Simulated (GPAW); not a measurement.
Wanted: an ASE script for a GPAW 26.7.0 run.

| Quantity | Value |
| --- | --- |
| Task | single point |
| Functional | TB-mBJ |
| Potentials or basis | GPAW PAW data sets for LDA (gpaw-data 1.2.1) |
| Cutoff | 600 eV |
| Basis | pw |
| k mesh | 6 × 6 × 6 |
| Occupations | fermi-dirac, width 0.05 eV |
| Spin | no spin polarisation |
| Maxiter | 150 |

HgBr (Kuzminite):

```
CELL_PARAMETERS angstrom
-2.33000 2.33000 5.56000
2.33000 -2.33000 5.56000
2.33000 2.33000 -5.56000
ATOMIC_POSITIONS crystal
Hg 0.88400 0.88400 0.00000
Hg 0.11600 0.11600 0.00000
Br 0.65300 0.65300 0.00000
Br 0.34700 0.34700 0.00000
```

These files were run (other wordings do the same):

run.py

```python
from ase import Atoms
from ase.dft.bandgap import bandgap
from ase.io import write
from gpaw import GPAW, PW

atoms = Atoms(['Hg', 'Hg', 'Br', 'Br'],
              cell=[[-2.33, 2.33, 5.56],
                    [2.33, -2.33, 5.56],
                    [2.33, 2.33, -5.56]],
              scaled_positions=[[0.884, 0.884, 0.0],
                                [0.116, 0.116, 0.0],
                                [0.653, 0.653, 0.0],
                                [0.347, 0.347, 0.0]],
              pbc=True)

calc = GPAW(mode=PW(600),
            xc='TB09',
            kpts={'size': (6, 6, 6), 'gamma': True},
            occupations={'name': 'fermi-dirac', 'width': 0.05},
            nbands=32,
            convergence={'density': 1e-05, 'energy': 1e-05},
            eigensolver='cg',
            maxiter=150,
            txt='gpaw.txt')
atoms.calc = calc
energy = atoms.get_potential_energy()
calc.write('gs.gpw')
write('result.traj', atoms)
print('Fermi level:', round(calc.get_fermi_level(), 4), 'eV')
print(f'Gap: {bandgap(calc)[0]:.4f} eV, direct: {bandgap(calc, direct=True)[0]:.4f} eV')
```

Potentials or basis: GPAW PAW data sets for LDA (gpaw-data 1.2.1), pw.

Command:

```sh
$ OMP_NUM_THREADS=1 python run.py
```

Results of the run:

| Item | Value |
| --- | --- |
| Band gap on the k mesh | 2.52 eV, indirect (least direct gap 3.15 eV) |

Caveat: a model potential gives levels but no total energy; spin-orbit coupling is left out, which moves the levels of the heavy elements.

Wall time 6.7 min on 1 thread of Arm Neoverse V2, with other jobs on the host, peak memory 0.5 GiB.
